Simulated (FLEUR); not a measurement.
## ZrS in FLEUR: convergence with k mesh

ZrS:

```
Zr S
1.0
     0.00000    2.62500    2.62500
     2.62500    0.00000    2.62500
     2.62500    2.62500    0.00000
Zr S
1 1
Cartesian
  0.0000 0.0000 0.0000
  2.6250 2.6250 2.6250
```

* Program: FLEUR MaX-R8.1 (later development tree)
* Task: convergence study
* Functional: PBE
* Potentials or basis: all-electron
* Basis: FLAPW
* Kmax: 5.03 1/bohr
* k mesh: 2 × 2 × 2
* Occupations: fermi-dirac, width 0.05 eV
* Spin: no spin polarisation

These are the settings of the first run; the series varies k mesh, with any setting tied to it.

Hardware: 1 thread of Arm Neoverse V2, with other jobs on the host.

```
      k mesh  energy less the tightest run, at zero smearing (meV/atom)  SCF cycles  CPU time (s)  peak memory (GiB)
   2 × 2 × 2                                                    -245.97          15            15               0.07
   4 × 4 × 4                                                     -10.53          15            25               0.07
   5 × 5 × 5                                                     -26.74          16            30               0.07
   6 × 6 × 6                                                      20.46          15            39               0.07
   8 × 8 × 8                                                       0.92          15            63               0.07
   9 × 9 × 9                                                       0.83          16            78               0.07
11 × 11 × 11                                                       4.24          15           110               0.07
14 × 14 × 14                                                       0.00          15           200               0.08
```

Not settled before the last step: the energy (to 1 meV/atom). Meshes of other sizes hit other points, so gaps and Fermi surfaces needn't settle smoothly. The tightest run that finished is the yardstick and may itself not be fully converged.
